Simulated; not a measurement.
## Co$_{3}$W: iterations to self-consistency

These are results of an electronic-structure code, DFT r2SCAN, scalar-relativistic, plane waves, PAW, not measurements.

```
Co W
1.0
     3.56687    0.00000    0.00000
     0.00000    3.56687    0.00000
     0.00000    0.00000    3.56687
Co W
3 1
Direct
  0.50000 0.50000 0.00000
  0.50000 0.00000 0.50000
  0.00000 0.50000 0.50000
  0.00000 0.00000 0.00000
```

| Quantity | Value |
| --- | --- |
| plane-wave cutoff | 500 eV |
| Γ-centred k-mesh | 12×12×12 |
| occupation rule | Gaussian smearing, 0.1 eV |
| list of starting moments (μB, in atom order) | -0.53 -0.53 -0.53 0.2 |
| check for lower electronic states after the SCF | off |

Each run starts from superposed atomic densities and uses the program's default quasi-Newton mixer with a history of 8 with its automatic preconditioner, at most 120 iterations and the default threshold on the density residual; only the mixing step differs.

```csv
mixing step,iterations,converged,"density residual (eV) at iterations 1, 3, 5"
0.05,38,yes,10 1.5 0.22
0.1,31,yes,10 1.1 0.069
0.4,19,yes,10 1.1 0.45
0.6,19,yes,10 2.1 0.078
0.8,18,yes,10 3.9 0.00064
```

Cost: 5 runs of about 15 core-minutes in all, on Intel Xeon Processor @ 2.50GHz (Skylake/Cascade Lake) (shared hosts).